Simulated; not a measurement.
Donors, acceptors and traps in AlP (F-43m)

Plane-wave DFT, PBE, scalar-relativistic PAW potentials, cutoff 420 eV, no spin-orbit coupling; collinear spin where a cell may carry moments. Host AlP (F-43m), Kohn–Sham gap 1.63 eV. Supercells of the given numbers of host atoms, atoms relaxed at the host's cell, one site and start each; cells this small leave errors of tenths of an eV. Charged cells carry image-charge and alignment terms; levels count from the valence band top.

| defect | host atoms | levels between neighbouring charges (eV) |
| --- | --- | --- |
| Cr on an Al site (a) | 32 | (+1/0) 0.65, (0/-1) 1.24 |
| Fe on an Al site (a) | 32 | (+1/0) under the valence top, (0/-1) 1.03 |
| In on an Al site (a) | 32 | (+1/0) under the valence top, (0/-1) over the conduction bottom |
| P on an Al site (a) | 32 | (+2/+1) 0.76, (+1/0) 1.11 |
| Sb on a P site (c) | 32 | (+1/0) under the valence top, (0/-1) over the conduction bottom |

Problem. Which charge does each defect take with the Fermi level 0.1 eV inside either band edge, and what does it do to the carriers?

Solution. A charge q is lowest where E(q) + qE_F is least, so a level marks the Fermi energy at which two charges cost the same; where a level to a lower charge lies under the one before it, the charge between is skipped.
- Cr on an Al site (a): +1 near the valence top, -1 near the conduction bottom; amphoteric: it gives electrons in p-type and takes them in n-type material (partly filled band).
- Fe on an Al site (a): 0 near the valence top, -1 near the conduction bottom; deep acceptor (partly filled band).
- In on an Al site (a): 0 near the valence top, 0 near the conduction bottom; neutral across this gap.
- P on an Al site (a): +2 near the valence top, 0 near the conduction bottom; deep donor (partly filled band).
- Sb on a P site (c): 0 near the valence top, 0 near the conduction bottom; neutral across this gap.

Where marked, a charge state leaves a partly filled band, of the host or of a defect level that is degenerate or spread by the small cell, so the level is doubtful. Only the charges computed compete, so others of either sign may be missing and a defect may be amphoteric. A level outside the gap means that the carrier costs less in a host band than on the defect. Shallow levels can't be resolved in cells this small, and a functional that widens the gap moves the band edges away from deep levels, so a level near an edge here may be deep in the real crystal.

Spin-orbit coupling, left out, matters for the members with heavy elements.

Cost: about 53 core-minutes for the runs cited, on Arm Neoverse V1, Arm Neoverse N1 (shared hosts).